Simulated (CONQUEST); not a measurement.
Runs of CONQUEST 1.3 on Pt. Symmetry: Fm-3m, No. 225, cubic system. Conventional cell: a = 3.922 Å, b = 3.922 Å, c = 3.922 Å, α = 90.00°, β = 90.00°, γ = 90.00°. Around Pt (site symmetry m-3m) lie 12 Pt at 2.77 Å. 

| task | level | potentials or basis | spin | cell | k mesh | smearing | gap on the mesh (eV) | pressure (GPa) | moment (μB) |
| --- | --- | --- | --- | --- | --- | --- | --- | --- | --- |
| single point | PBE | PseudoDojo NC PBE, DZP, grid cutoff 120 Ha | off | as given | 10 × 10 × 7 | fermi-dirac 0.05 eV | none | 12.4 | - |
| single point | LDA | PseudoDojo NC LDA, SZP, grid cutoff 100 Ha | collinear, random start | as given | 8 × 8 × 6 | fermi-dirac 0.027 eV | none | (a) | 0.00 |
| single point | PBEsol | PseudoDojo NC PBEsol, DZP, grid cutoff 100 Ha | collinear, ferrimagnetic start | edges of the box strained at random at fixed volume | 7 × 7 × 5 | fermi-dirac 0.05 eV | none | 1.9 | 0.00 |
| single point | PBE | PseudoDojo NC PBE, DZP, grid cutoff 120 Ha | off | atoms of the box moved at random, drawn with an rms of 0.05 Å | 10 × 10 × 7 | fermi-dirac 0.05 eV | none | 12.6 | - |

Q: Fill in the values left out.

A: (a) 3.0.

Caveats: the basis of atomic orbitals isn't converged, which shifts pressures, moduli and gaps; the box holds several primitive cells, so bands are folded and the points are those of the box's own zone (some runs); the run breaks the cell's symmetry a little (some runs); the atomic basis is small (some runs).

A k mesh can miss the band edges, and the runs leave out spin-orbit coupling on Pt.

A gap of «none» marks a metal or a gap under the smearing width.

Wall times: LDA single point, 62 s on one thread of Intel Xeon 6975P-C (Granite Rapids); PBE single point (2 runs), 54 to 71 s each on one thread of Intel Xeon 6975P-C (Granite Rapids); PBEsol single point, 1.7 min on one thread of AMD EPYC 7B13 (Zen 3). Launch command: `Conquest`. The times give a sense of scale, and aren't a controlled comparison. The hosts were shared, so the times are rough.
